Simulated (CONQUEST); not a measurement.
Li2O under changes of volume

One of the cells (8.399 Å³/atom); the others are scaled copies at fixed shape and fractional positions:

```
O Li
1.0
     3.29067    0.00000    0.00000
     0.00000    3.29067    0.00000
     0.00000    0.00000    4.65371
O Li
2 4
Direct
  0.00000 0.00000 0.00000
  0.50000 0.50000 0.50000
  0.00000 0.50000 0.75000
  0.50000 0.00000 0.25000
  0.00000 0.50000 0.25000
  0.50000 0.00000 0.75000
```

The cell comes from a database or a generator and needn't be the stable form of this composition.

```yaml
Program: CONQUEST 1.3
Functional: PBEsol
Potentials_or_basis: PseudoDojo NC PBEsol, DZP, grid of 36 × 36 × 60 points
k_mesh: 8 × 8 × 6
Occupations: fermi-dirac, width 0.05 eV
Spin: no spin polarisation
```

```csv
volume (Å³/atom),energy over the lowest point (meV/atom),pressure (GPa),gap on the mesh (eV)
7.895,?,?,?
8.063,1.27,2.2,4.98
8.231,0.00,0.3,4.95
8.399,0.54,-1.3,4.92
8.567,2.77,-2.9,4.83
8.735,6.47,-4.1,4.70
8.903,11.49,-5.4,4.57
```

Problem. What does the run at 7.895 Å³/atom give?

Solution. Energy over the lowest point 4.60 meV/atom; pressure 4.2 GPa; gap on the mesh 5.02 eV.

Worked out: A Birch-Murnaghan fit of order 3 (a polynomial in V^(-2/3)) to the other rows has its minimum at 8.26 Å³/atom with B0 = V·E''(V) = 85 GPa and B' = 4.4. It gives 4.62 meV/atom at 7.895 Å³/atom, against the run's 4.60, and -dE/dV = 4.2 GPa, against 4.2. A parabola through the other rows of the gap, of slope 1.93 eV per unit of ln V there, extrapolates to 4.96 eV, against the run's 5.02.

Energies are extrapolated to zero smearing.

Caveats: the basis of atomic orbitals isn't converged, which shifts pressures, moduli and gaps; the run breaks the cell's symmetry a little (some runs).

A mesh can miss the band edges.

Run times: 7 timed runs behind this (PBEsol equation of state) took 2.1 to 2.4 min of wall time each (median 2.3 min), on one thread of Intel Xeon 6975P-C (Granite Rapids). Launch command: `OMP_NUM_THREADS=1 Conquest`. The hosts were shared with other jobs.
